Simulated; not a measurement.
## Al3Pd: the effect of target pressure

Al3Pd:

```
CELL_PARAMETERS angstrom
3.94691 0.00000 0.00000
0.00000 3.94691 0.00000
0.00000 0.00000 3.94691
ATOMIC_POSITIONS crystal
Pd 0.00000 0.00000 0.00000
Al 0.50000 0.50000 0.00000
Al 0.50000 0.00000 0.50000
Al 0.00000 0.50000 0.50000
```

The cell comes from a database or a generator and needn't be the stable form of this composition.

Alike in all runs:

| Quantity | Value |
| --- | --- |
| Program | unnamed code |
| Task | relaxation of cell and atoms |
| Functional | PBEsol |
| Potentials or basis | built-in PAW |
| Cutoff | 420 eV (not typed: the program's choice for these potentials) |
| k mesh | 7 × 7 × 7 |
| Occupations | fermi-dirac, width 0.05 eV |
| Spin | no spin polarisation |

Each run relaxes the cell or the atoms first.

Task: One run gave: relaxed volume 14.87 Å³/atom. Which target pressure did it use?
A. 5 GPa
B. 2 GPa
C. 0 GPa
D. 20 GPa
E. 30 GPa

Result: B.

```tsv
target pressure	relaxed volume (Å³/atom)
0 GPa	15.12
2 GPa	14.87
5 GPa	14.54
10 GPa	14.06
20 GPa	13.30
30 GPa	12.69
```

Caveats: the plane-wave basis is chosen anew once the cell has moved, so the energies of steps on either side of that aren't comparable; the PAW data sets come from PBE, with cores solved anew for the run's functional, which leaves a small shift of forces and pressure; the volume moved by over 15 % (some runs).

Run times: 6 timed runs behind this (PBEsol cell relaxation; inputs of 4 atoms) took 2.1 to 4 s of wall time each (median 2.5 s), on 2 threads of Intel Xeon 6975P-C (Granite Rapids). Launch command: `dft run input.yaml --threads 2 --pin off --max-ram 5632MiB --backend cpu --events-out ev --progress --plain --runs-dir out`. The hosts were shared, so the times are rough. The program was a development build.
